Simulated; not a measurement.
ZnS: strain energy, fitted

ZnS, P6_3mc, a = 3.807 Å, c = 6.245 Å. The compound has several low-lying forms, and this is one of them. The program: r2SCAN, PAW, 500 eV, Γ-centred 6×6×4 mesh on 4 atoms, Gaussian smearing 0.02 eV; no spin polarisation. Series: biaxial strain in the a-b plane, c and atoms relaxed; x is the strain in per cent. y is the free energy over the unstrained cell, V0 = 19.590 Å³/atom.

```tsv
x (%)	y (meV/atom)
-3.0	?
-2.0	8.09
-1.0	1.98
0.0	0.00
1.0	1.93
2.0	7.56
3.0	16.67
```

Problem. Fit y = c2 x² + c3 x³ to the other rows, turn c2 into a modulus, and predict the missing energy.

Solution. Least squares on the rows shown. y = 1.9549 x² − 0.034030 x³. In eV per unit strain² c2 is 19.55; M is the biaxial modulus (E = M V0 ε²): 19.55 × 160.2 / (19.590) = 160 GPa. At x = -3.0 the fit asked for gives 18.51 meV/atom. The run gave 18.51 meV/atom, the same to the digits shown.

Cost: 14 of the runs behind this (inputs of 4 atoms) took 10 to 47 s of wall time each (median 19 s), on one thread of Arm Neoverse V1 or Arm Neoverse V2. The hosts were shared with other jobs. The program was a development build.
